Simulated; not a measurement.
A first try at a projected density of states of ThIr₂, space group Fd-3m, using the program, Python API.

`pdos_thir2.py`:
```python
# -*- coding: utf-8 -*-
"""Which atoms and shells make the states of ThIr2."""

import dft
import numpy as np

lattice = dft.Lattice.of(
    [0.0, 3.821, 3.821],
    [3.821, 0.0, 3.821],
    [3.821, 3.821, 0.0],
)
sites = [
    ("Th", [0.0, 0.0, 0.0]),
    ("Th", [0.25, 0.25, 0.25]),
    ("Ir", [0.625, 0.625, 0.625]),
    ("Ir", [0.125, 0.625, 0.625]),
    ("Ir", [0.625, 0.625, 0.125]),
    ("Ir", [0.625, 0.125, 0.625]),
]
xtal = dft.Crystal(lattice=lattice)
for symbol, position in sites:
    xtal = xtal.atom(symbol, position)

base = xtal.calculation()
base = base.functional("pbesol")
base.occupations("methfessel_paxton", width=0.1)
base = base.kpoints(5, 5, 5)
base = base.basis(420)
base = base.scf(extra_bands=18)
base = base.density_of_states(projected=True, energy_step=0.1)
planned = base.session().plan(threads=1)
facts = planned.describe()
print("plan:", facts["n_bands"], "bands,", len(facts["kpoints_frac"]), "k-points, plane waves", facts["n_pw_range"], "grid", facts["fft_dense"])
result = planned.execute()
report = result.report

dos = result.density_of_states()
energy = np.asarray(dos.energies_ev) - dos.fermi_ev
curves = {}
for site in result.projected_density_of_states().sites:
    for shell in site.shells:
        weight = sum(np.sum(curve.g_bin_mean_per_ev, axis=0) for curve in shell.curves)
        name = f"{site.species} {shell.label}"
        curves[name] = curves.get(name, 0) + weight

step = energy[1] - energy[0]
windows = [(-6, -3), (-3, 0), (0, 6)]
print("states by shell in windows of E - E_F (eV):", windows)
for name, g in curves.items():
    print(f"{name:8s}", " ".join(f"{step * g[(energy >= a) & (energy < b)].sum():8.3f}" for a, b in windows))
filled = (energy < 0) & (energy > -6)
for name, g in curves.items():
    if g[filled].sum() * step > 0.5:
        print(f"centre of {name}: {np.average(energy[filled], weights=g[filled]):.2f} eV")
```

```console
$ python pdos_thir2.py
Traceback (most recent call last):
  File "pdos_thir2.py", line 31, in <module>
    planned = base.session().plan(threads=1)
              ~~~~~~~~~~~~^^
  ...
dft.RefusalError: YAML parse error: `scf.occupations.method` is required: fixed only where the cell keeps a band gap throughout the run, explicit beside scf.occupations.values (under evaluate: without them), else a smearing such as fermi_dirac (scf.occupations.width is optional; its entry in the input reference gives the default)
$ echo $?
1
```
(Library frames cut from the traceback.)

Find the fault and give the corrected script.

The fault: each step returns a new calculation, and this one's result is thrown away. The correction:

```diff
--- before
+++ after
@@ -25,3 +25,3 @@
 base = base.functional("pbesol")
-base.occupations("methfessel_paxton", width=0.1)
+base = base.occupations("methfessel_paxton", width=0.1)
 base = base.kpoints(5, 5, 5)
```

After the fix:

```console
$ python pdos_thir2.py
plan: 64 bands, 10 k-points, plane waves [2133, 2199] grid [40, 40, 40]
states by shell in windows of E - E_F (eV): [(-6, -3), (-3, 0), (0, 6)]
Th 6S       0.080    0.010    0.023
Th 7S       0.657    0.362    0.589
Th 6P       0.270    0.225    0.234
Th 6D       2.727    2.544    5.754
Th 5F       0.380    1.023   21.540
Ir 5S       0.021    0.002    0.005
Ir 6S       1.361    0.738    0.613
Ir 5P       0.075    0.070    0.041
Ir 5D      14.380   15.867    6.924
centre of Th 7S: -3.67 eV
centre of Th 6D: -3.09 eV
centre of Th 5F: -2.17 eV
centre of Ir 6S: -3.84 eV
centre of Ir 5D: -2.88 eV
```

What to keep in mind:
- For a metal this k-point mesh is coarse: on a finer one energies can move by several to tens of meV an atom and pressures by half a GPa or more, differences at one mesh by less.
- Spin-orbit coupling, which matters for elements this heavy, is left out.
- The structure is a deposited one; some such entries were measured under pressure or heat, so a shift against it needn't be the functional's error alone.
- Curves are summed over the cell's atoms. Only shells that the potentials hold have channels, so projections don't add up to the total, least of all where a shell is missing (p of most metals); heights and places of peaks move with the mesh.
- The computed bands are complete only to about 3.5 eV above the Fermi level; beyond that the density of states is undercounted.
- A band centre counts only the states inside the window taken.
- Wall time of the script: 4.3 s on 1 thread of Arm Neoverse V2 (shared host), peak memory 0.47 GiB.

(A comment or docstring line of the script was reworded after the run, the code is as it ran; lines on the test bed's own set-up are left out of the output.)
